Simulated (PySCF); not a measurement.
# C2H4O2: electronic excitations at several levels of theory

Aim: compute the electronic excitations of C2H4O2 (`CC(=O)O`) at several levels, and see how far they spread and what each costs.

Computed with PySCF 2.14.0, with density-fitted response routines of our own, on a single molecule in the gas phase. Atoms are numbered from 0 throughout.

**What is known from experiment.**

Acetic acid, CH₃COOH: gas-phase and matrix-isolation measurements

Gas-phase ¹H NMR gives both a property of the single molecule and the energetics of its pairing. In the monomer the OH proton resonates 3.76 ppm from the CH₃ protons, a difference obtained by extrapolating vapour data at 423 K to zero pressure [1]. A global fit to shifts measured between 25 and 100 °C gives, per mole of cyclic dimer formed, an enthalpy of −15.4 ± 0.5 kcal/mol and an entropy of −36.6 ± 1.5 cal/(mol K) at 1 atm; the fit is worse at lower temperature [1].

Earlier infrared, vapour-density and thermal-conductivity work, quoted in the same paper, puts the dimerisation enthalpy at about −15 kcal/mol [1], in agreement with the NMR result.

Infrared spectroscopy of acetic acid in solid xenon at 10 K shows a narrow band at 3535 cm⁻¹, assigned to the O–H stretch of isolated molecules, with DFT simulations aiding the band identification [2]. Anharmonicity places this fundamental below the harmonic frequency by roughly 200 cm⁻¹.

The vacuum-ultraviolet absorption spectrum of the gas has a band maximum near 148.5 nm, a value quoted from earlier work [2]. This is not an adiabatic excitation energy.

Gas-phase ion energetics, also quoted from earlier work, give a first ionisation energy of 10.62 ± 0.02 eV and a proton affinity of 783 ± 1 kJ/mol, the latter for protonation at the carbonyl oxygen [3].

Sources

[1] "Dimerization of Acetic Acid in the Gas Phase—NMR Experiments and Quantum-Chemical Calculations" (2020, doi:10.3390/molecules25092150)
[2] "UV-photoprocessing of acetic acid (CH3COOH)-bearing interstellar ice analogs" (2023, arXiv:2312.01845)
[3] "Proton affinities and ion enthalpies" (2017, doi:10.1177/1469066717728451)

This is context; the session makes no direct comparison.

## (1) Starting geometry

8 atoms, charge 0, multiplicity 1; geometry from: GFN2-xTB.

Bonds of the start (Å): C0–C1 1.50, C1–O2 1.20, C1–O3 1.34, C0–H4 1.09, C0–H5 1.09, C0–H6 1.09, O3–H7 0.97.

## (2) Relaxing the molecule at PBE0-D3(BJ)/def2-TZVP

Job settings and geometry (Å):

```
{"job": {"xc": "PBE0", "basis": "def2-TZVP", "d3": "d3bj", "grid": 2, "kind": "geom"}, "charge": 0, "multiplicity": 1}
C     -1.418920    -0.280850    -0.150990
C      0.025250     0.103680    -0.008790
O      0.468890     1.216690    -0.078730
O      0.801700    -0.966800     0.214150
H     -1.746870    -0.780970     0.757040
H     -2.020390     0.603500    -0.334620
H     -1.523030    -0.979520    -0.977500
H      1.729590    -0.699140     0.303590
```

The program printed:

```text
step   0  E = -228.93403268  max force = 0.009700
step   1  E = -228.93446186  max force = 0.005205
step   2  E = -228.93450638  max force = 0.001320
step   3  E = -228.93450570  max force = 0.000934
step   4  E = -228.93451600  max force = 0.000258
optimisation converged
```

It took 13 s on 4 threads of Intel Xeon 6975P-C (Granite Rapids), shared host.

Along the way:

```tsv
step	energy from step 0 (eV)	largest force component (eV/Å)
0	0.0000	0.4988
1	-0.0117	0.2677
2	-0.0129	0.0679
3	-0.0129	0.0480
4	-0.0132	0.0133
```

Distances of close pairs at the start and the end, largest changes first:

```tsv
bond	before (Å)	after (Å)	change (Å)
C0–C1	1.501	1.495	-0.006
C1–O3	1.341	1.346	+0.005
C0–H6	1.087	1.092	+0.004
C0–H4	1.087	1.092	+0.004
O3–H7	0.970	0.967	-0.002
C0–H5	1.085	1.087	+0.001
C1–O2	1.200	1.200	-0.000
```

The end geometry stands in the next job.

```tsv
at the end point	value
point group (found at 0.08 Å tolerance)	Cs
rotational constants (GHz, main isotopes)	11.470, 9.559, 5.387
dipole moment (D)	1.74
```

## (3) TDDFT and polarisability: CAM-B3LYP/def2-TZVPD

Job settings and geometry (Å):

```
{"job": {"kind": "uv", "xc": "CAM-B3LYP", "basis": "def2-TZVPD", "nstates": 12, "ntriplets": 4}, "charge": 0, "multiplicity": 1}
C     -1.412172    -0.280335    -0.151503
C      0.028495     0.093361    -0.007774
O      0.478625     1.203648    -0.079203
O      0.801553    -0.985259     0.219074
H     -1.755103    -0.783131     0.754611
H     -2.004502     0.612439    -0.332055
H     -1.529961    -0.984065    -0.977556
H      1.709285    -0.660067     0.298557
```

Level: TDDFT CAM-B3LYP/def2-TZVPD, vertical, gas phase, core orbitals frozen in the response.

The program printed:

```text
coarse grid: 6824 points
cycle   1  E = -228.9273636981  dE =  6.795e-01  |g| = 9.712e-01  |ddm| = 2.195e+00
cycle   2  E = -228.7424033198  dE =  1.850e-01  |g| = 1.457e+00  |ddm| = 1.267e+00
cycle   3  E = -229.0935657804  dE = -3.512e-01  |g| = 1.779e-01  |ddm| = 7.282e-01
cycle   4  E = -229.0983665926  dE = -4.801e-03  |g| = 6.848e-02  |ddm| = 1.159e-01
cycle   5  E = -229.0991054257  dE = -7.388e-04  |g| = 1.313e-02  |ddm| = 4.014e-02
cycle   6  E = -229.0991417567  dE = -3.633e-05  |g| = 3.645e-03  |ddm| = 1.738e-02
cycle   7  E = -229.0991450867  dE = -3.330e-06  |g| = 8.162e-04  |ddm| = 4.045e-03
final grid: 66320 points
cycle   8  E = -229.0974644699  dE = -3.020e-05  |g| = 3.529e-03  |ddm| = 7.911e-02
cycle   9  E = -229.0974638407  dE =  6.292e-07  |g| = 4.133e-03  |ddm| = 7.733e-03
cycle  10  E = -229.0974669691  dE = -3.128e-06  |g| = 8.793e-04  |ddm| = 2.895e-03
cycle  11  E = -229.0974670937  dE = -1.246e-07  |g| = 2.243e-04  |ddm| = 6.496e-04
cycle  12  E = -229.0974671035  dE = -9.803e-09  |g| = 7.158e-05  |ddm| = 2.626e-04
cycle  13  E = -229.0974671044  dE = -9.002e-10  |g| = 2.107e-05  |ddm| = 4.682e-05
converged SCF energy = -229.0974671044

Static polarisability (au): isotropic 33.802, principal 26.447 36.462 38.497

Singlet excitations
state   eV       nm        f      main configurations
  1   5.9354    208.9   0.00039   H->L+1 0.89, H->L+4 0.09
  2   7.2519    171.0   0.05002   H->L 0.91
  3   8.2063    151.1   0.00194   H-1->L 0.87
  4   8.2255    150.7   0.02722   H->L+2 0.63, H-1->L+1 0.21
  5   8.7744    141.3   0.14982   H-1->L+1 0.68, H->L+2 0.21
  6   8.9056    139.2   0.00088   H->L+4 0.85, H->L+1 0.08
  7   8.9134    139.1   0.00042   H->L+3 0.87
  8   9.3596    132.5   0.00900   H->L+5 0.75, H->L+6 0.11
  9   9.4001    131.9   0.00093   H-1->L+2 0.70, H-1->L+5 0.13
 10   9.5005    130.5   0.00004   H-3->L+1 0.87
 11   9.6868    128.0   0.09245   H->L+6 0.81
 12   9.9661    124.4   0.00004   H->L+8 0.90

Triplet excitations (Tamm-Dancoff, eV): 5.4291 6.3021 7.0859 8.0059
```

It took 9.1 s on 4 threads of Intel Xeon 6975P-C (Granite Rapids), shared host.

Frontier orbitals and where they lie:

```tsv
orbital	eV	atoms
HOMO−3	-12.93	O3 36 %, O2 24 %, C1 16 %
HOMO−2	-12.76	C0 34 %, O3 20 %, H6 12 %
HOMO−1	-10.92	O2 41 %, O3 39 %, C1 17 %
HOMO	-9.70	O2 63 %, C1 15 %, O3 11 %
LUMO	0.55	C1 30 %, C0 22 %, O3 20 %
LUMO+1	1.20	C1 34 %, O2 27 %, O3 15 %
LUMO+2	1.36	O3 29 %, C0 23 %, O2 13 %
```

With each of the 12 states as a Gaussian band of 0.4 eV half-width at 1/e, the curve within the window shown has maxima at 171 nm (ε 2,000), 142 nm (ε 6,300), 129 nm (ε 4,000) L/(mol cm). Beyond the last state computed it falls off for lack of states. The curve at chosen wavelengths:

nm, ε (L/mol/cm) and a bar:
```
      121        463 ##
      125       2586 #############
      130       3815 ###################
      134       2979 ###############
      139       5508 ###########################
      143       6148 ##############################
      148       3418 #################
      152       1785 #########
      157        826 ####
      161        774 ####
      165       1328 ######
      170       1998 ##########
      174       1860 #########
      179       1083 #####
      183        514 ###
      188        147 #
      192         45 
      196         16 
      201         12 
      205         15 
      210         16 
      214         14 
      219         10 
      223          7 
      228          3 
      232          2
```

Further results of this job:

```tsv
property	computed
dipole moment (D)	1.82
polarisability (Å³)	5.01
HOMO–LUMO gap (eV)	10.25
−ε(HOMO) (eV)	9.70
```

## (4) Ultraviolet spectrum: PBE0/def2-TZVPD

The job, as its differences from that of step 3:

```diff
@@ -1,2 +1,2 @@
-{"job": {"kind": "uv", "xc": "CAM-B3LYP", "basis": "def2-TZVPD", "nstates": 12, "ntriplets": 4}, "charge": 0, "multiplicity": 1}
+{"job": {"kind": "uv", "xc": "PBE0", "basis": "def2-TZVPD", "nstates": 12, "ntriplets": 4}, "charge": 0, "multiplicity": 1}
 C     -1.412172    -0.280335    -0.151503
```

Level: TDDFT PBE0/def2-TZVPD, vertical, gas phase, core orbitals frozen in the response.

The program printed:

```text
coarse grid: 6824 points
cycle   1  E = -228.7848146779  dE =  6.249e-01  |g| = 9.134e-01  |ddm| = 2.281e+00
cycle   2  E = -228.4671756125  dE =  3.176e-01  |g| = 1.611e+00  |ddm| = 1.373e+00
cycle   3  E = -228.9233307325  dE = -4.562e-01  |g| = 2.717e-01  |ddm| = 9.185e-01
cycle   4  E = -228.9363445965  dE = -1.301e-02  |g| = 7.257e-02  |ddm| = 1.753e-01
cycle   5  E = -228.9371172705  dE = -7.727e-04  |g| = 2.250e-02  |ddm| = 4.604e-02
cycle   6  E = -228.9372277537  dE = -1.105e-04  |g| = 3.547e-03  |ddm| = 1.960e-02
cycle   7  E = -228.9372301894  dE = -2.436e-06  |g| = 6.863e-04  |ddm| = 2.952e-03
final grid: 66320 points
cycle   8  E = -228.9327057936  dE = -3.060e-05  |g| = 1.043e-02  |ddm| = 1.111e-01
cycle   9  E = -228.9326704612  dE =  3.533e-05  |g| = 1.745e-02  |ddm| = 1.412e-02
cycle  10  E = -228.9327240295  dE = -5.357e-05  |g| = 2.213e-03  |ddm| = 8.910e-03
cycle  11  E = -228.9327248968  dE = -8.673e-07  |g| = 3.872e-04  |ddm| = 1.302e-03
cycle  12  E = -228.9327249180  dE = -2.118e-08  |g| = 1.379e-04  |ddm| = 2.655e-04
cycle  13  E = -228.9327249220  dE = -4.019e-09  |g| = 1.519e-05  |ddm| = 1.046e-04
cycle  14  E = -228.9327249220  dE = -4.650e-11  |g| = 2.184e-06  |ddm| = 1.861e-05
converged SCF energy = -228.9327249220

Static polarisability (au): isotropic 33.886, principal 26.320 36.501 38.838

Singlet excitations
state   eV       nm        f      main configurations
  1   5.9120    209.7   0.00045   H->L+1 0.98
  2   7.0625    175.6   0.05027   H->L 0.97
  3   7.9453    156.0   0.00543   H->L+2 0.85, H-1->L+1 0.11
  4   8.1682    151.8   0.00180   H-1->L 0.95
  5   8.6628    143.1   0.11652   H-1->L+1 0.51, H->L+3 0.32, H->L+2 0.10
  6   8.6847    142.8   0.04532   H->L+3 0.65, H-1->L+1 0.27
  7   8.7382    141.9   0.00062   H->L+4 0.97
  8   9.0027    137.7   0.01303   H->L+5 0.94
  9   9.1478    135.5   0.00038   H-1->L+2 0.91
 10   9.3677    132.4   0.07103   H->L+6 0.96
 11   9.3925    132.0   0.00008   H-3->L+1 0.96
 12   9.7005    127.8   0.00015   H->L+7 0.98

Triplet excitations (Tamm-Dancoff, eV): 5.3655 6.2426 6.8984 7.8188
```

Wall time 7.9 s (4 threads of Intel Xeon 6975P-C (Granite Rapids), shared host).

In short: HOMO -8.18 eV, LUMO 0.07 eV; lowest singlet 5.91 eV.

## (5) Excited states and response: PBE/def2-TZVPD

The job, as its differences from that of step 4:

```diff
@@ -1,2 +1,2 @@
-{"job": {"kind": "uv", "xc": "PBE0", "basis": "def2-TZVPD", "nstates": 12, "ntriplets": 4}, "charge": 0, "multiplicity": 1}
+{"job": {"kind": "uv", "xc": "PBE", "basis": "def2-TZVPD", "nstates": 12, "ntriplets": 4}, "charge": 0, "multiplicity": 1}
 C     -1.412172    -0.280335    -0.151503
```

With the program's defaults for keys left out, this is: TDDFT PBE/def2-TZVPD, vertical, gas phase, core orbitals frozen in the response.

The program printed:

```text
coarse grid: 6824 points
cycle   1  E = -228.7391688714  dE =  5.974e-01  |g| = 1.036e+00  |ddm| = 2.407e+00
cycle   2  E = -227.7891531936  dE =  9.500e-01  |g| = 2.368e+00  |ddm| = 3.590e+00
cycle   3  E = -228.8623001636  dE = -1.073e+00  |g| = 6.058e-01  |ddm| = 3.360e+00
cycle   4  E = -228.9312339716  dE = -6.893e-02  |g| = 1.426e-01  |ddm| = 3.819e-01
cycle   5  E = -228.9334199599  dE = -2.186e-03  |g| = 7.403e-02  |ddm| = 1.164e-01
cycle   6  E = -228.9346354153  dE = -1.215e-03  |g| = 1.051e-02  |ddm| = 5.876e-02
cycle   7  E = -228.9346610325  dE = -2.562e-05  |g| = 1.040e-03  |ddm| = 9.873e-03
cycle   8  E = -228.9346612123  dE = -1.798e-07  |g| = 4.600e-04  |ddm| = 1.512e-03
final grid: 66320 points
cycle   9  E = -228.9289893234  dE = -3.542e-05  |g| = 1.601e-02  |ddm| = 1.582e-01
cycle  10  E = -228.9287946016  dE =  1.947e-04  |g| = 3.608e-02  |ddm| = 2.555e-02
cycle  11  E = -228.9290285894  dE = -2.340e-04  |g| = 6.104e-03  |ddm| = 1.886e-02
cycle  12  E = -228.9290355263  dE = -6.937e-06  |g| = 1.038e-03  |ddm| = 3.591e-03
cycle  13  E = -228.9290356799  dE = -1.536e-07  |g| = 3.897e-04  |ddm| = 6.870e-04
cycle  14  E = -228.9290357140  dE = -3.413e-08  |g| = 3.566e-05  |ddm| = 3.142e-04
cycle  15  E = -228.9290357142  dE = -2.469e-10  |g| = 8.793e-06  |ddm| = 3.816e-05
converged SCF energy = -228.9290357142

Static polarisability (au): isotropic 35.807, principal 27.402 38.638 41.383

Singlet excitations
state   eV       nm        f      main configurations
  1   5.6428    219.7   0.00033   H->L 1.00
  2   6.0122    206.2   0.04700   H->L+1 0.99
  3   6.8423    181.2   0.00130   H->L+2 0.96
  4   7.3637    168.4   0.00181   H-1->L+1 1.00
  5   7.6729    161.6   0.00116   H->L+3 1.00
  6   7.7271    160.5   0.00079   H->L+4 1.00
  7   7.8373    158.2   0.01538   H->L+5 0.98
  8   8.0429    154.2   0.12939   H-1->L 0.75, H-1->L+4 0.12
  9   8.1699    151.8   0.00059   H-1->L+2 1.00
 10   8.2668    150.0   0.05917   H->L+6 0.99
 11   8.6452    143.4   0.00054   H->L+7 0.98
 12   8.7601    141.5   0.00227   H->L+8 0.98

Triplet excitations (Tamm-Dancoff, eV): 5.1311 5.8629 6.1365 6.6848
```

Wall time 6.4 s (4 threads of Intel Xeon 6975P-C (Granite Rapids), shared host).

This run: HOMO -6.51 eV, LUMO -1.05 eV; lowest singlet 5.64 eV.

## (6) TDDFT and polarisability: B3LYP/def2-TZVPD

The job, as its differences from that of step 5:

```diff
@@ -1,2 +1,2 @@
-{"job": {"kind": "uv", "xc": "PBE", "basis": "def2-TZVPD", "nstates": 12, "ntriplets": 4}, "charge": 0, "multiplicity": 1}
+{"job": {"kind": "uv", "xc": "B3LYP", "basis": "def2-TZVPD", "nstates": 12, "ntriplets": 4}, "charge": 0, "multiplicity": 1}
 C     -1.412172    -0.280335    -0.151503
```

Level: TDDFT B3LYP/def2-TZVPD, vertical, gas phase, core orbitals frozen in the response.

The program printed:

```text
coarse grid: 6824 points
cycle   1  E = -229.0147687316  dE =  6.302e-01  |g| = 9.991e-01  |ddm| = 2.235e+00
cycle   2  E = -228.5555738531  dE =  4.592e-01  |g| = 1.861e+00  |ddm| = 1.691e+00
cycle   3  E = -229.1716655664  dE = -6.161e-01  |g| = 3.392e-01  |ddm| = 1.223e+00
cycle   4  E = -229.1919299894  dE = -2.026e-02  |g| = 9.346e-02  |ddm| = 2.249e-01
cycle   5  E = -229.1931564070  dE = -1.226e-03  |g| = 3.074e-02  |ddm| = 5.867e-02
cycle   6  E = -229.1933640354  dE = -2.076e-04  |g| = 4.639e-03  |ddm| = 2.912e-02
cycle   7  E = -229.1933683097  dE = -4.274e-06  |g| = 7.710e-04  |ddm| = 4.023e-03
final grid: 66320 points
cycle   8  E = -229.1911002642  dE = -3.923e-05  |g| = 5.301e-03  |ddm| = 1.257e-01
cycle   9  E = -229.1910902257  dE =  1.004e-05  |g| = 8.983e-03  |ddm| = 9.862e-03
cycle  10  E = -229.1911054220  dE = -1.520e-05  |g| = 1.785e-03  |ddm| = 5.644e-03
cycle  11  E = -229.1911059945  dE = -5.725e-07  |g| = 3.003e-04  |ddm| = 1.241e-03
cycle  12  E = -229.1911060067  dE = -1.227e-08  |g| = 1.656e-04  |ddm| = 2.438e-04
cycle  13  E = -229.1911060112  dE = -4.496e-09  |g| = 2.255e-05  |ddm| = 9.067e-05
cycle  14  E = -229.1911060113  dE = -8.708e-11  |g| = 3.062e-06  |ddm| = 2.048e-05
converged SCF energy = -229.1911060113

Static polarisability (au): isotropic 34.357, principal 26.648 37.063 39.361

Singlet excitations
state   eV       nm        f      main configurations
  1   5.8507    211.9   0.00041   H->L+1 0.98
  2   6.7661    183.2   0.04981   H->L 0.98
  3   7.6416    162.2   0.00197   H->L+2 0.90
  4   7.8814    157.3   0.00176   H-1->L 0.97
  5   8.3935    147.7   0.00468   H->L+3 0.96
  6   8.4711    146.4   0.00062   H->L+4 0.98
  7   8.4995    145.9   0.15485   H-1->L+1 0.79
  8   8.6951    142.6   0.01361   H->L+5 0.95
  9   8.8260    140.5   0.00039   H-1->L+2 0.94
 10   9.0801    136.5   0.06758   H->L+6 0.98
 11   9.2617    133.9   0.00004   H-3->L+1 0.97
 12   9.4165    131.7   0.00027   H->L+7 0.98

Triplet excitations (Tamm-Dancoff, eV): 5.3469 6.2423 6.6258 7.5275
```

Run time: 8.1 s. Hardware: 4 threads of Intel Xeon 6975P-C (Granite Rapids), shared host.

Key values: HOMO -7.94 eV, LUMO -0.24 eV; lowest singlet 5.85 eV.

## (7) Comparing the runs: electronic excitations

Excitations and ground-state properties, with basis size and wall time:

```tsv
run	lowest singlet (eV)	brightest (eV)	f	gap (eV)	α (Å³)	μ (D)	functions	time
CAM-B3LYP/def2-TZVPD	5.94	8.77	0.150	10.25	5.01	1.82	190	9.1 s
PBE0/def2-TZVPD	5.91	8.66	0.117	8.25	5.02	1.79	190	7.9 s
PBE/def2-TZVPD	5.64	8.04	0.129	5.45	5.31	1.73	190	6.4 s
B3LYP/def2-TZVPD	5.85	8.50	0.155	7.70	5.09	1.79	190	8.1 s
```

## (8) Results

| quantity | value |
| --- | --- |
| point group | Cs |
| rotational constants (main isotopes) | 11.47, 9.56, 5.39 GHz |
| lowest singlet (CAM-B3LYP/def2-TZVPD) | 5.94 eV (209 nm), f = 0.000 |
| brightest single state of those computed | state 5, 8.77 eV, f = 0.150 |
| lowest triplet | 5.43 eV |
| range of the lowest singlet | 5.64 to 5.94 eV |

Single values in the summary come from the first run of each kind that ended normally (CAM-B3LYP/def2-TZVPD), which need not be the best level. Over 4 steps the energy fell by 0.013 eV; of the close pairs, C0–C1 changed most, 1.501 to 1.495 Å. The first singlet state (HOMO→LUMO+1 0.89, HOMO→LUMO+4 0.09) lies at 5.94 eV and is dark; of the 12 states computed, the strongest absorption comes from state 5 at 8.77 eV. The lowest triplet lies 0.51 eV below the lowest singlet (triplets in Tamm-Dancoff, singlets in full TDDFT). The lowest singlet runs from 5.64 eV (PBE/def2-TZVPD) to 5.94 eV (CAM-B3LYP/def2-TZVPD), while the orbital gap spans 5.45 to 10.25 eV: the excitation energy moves far less from run to run than the orbital gap does. The lowest state need not be the same one in every run.
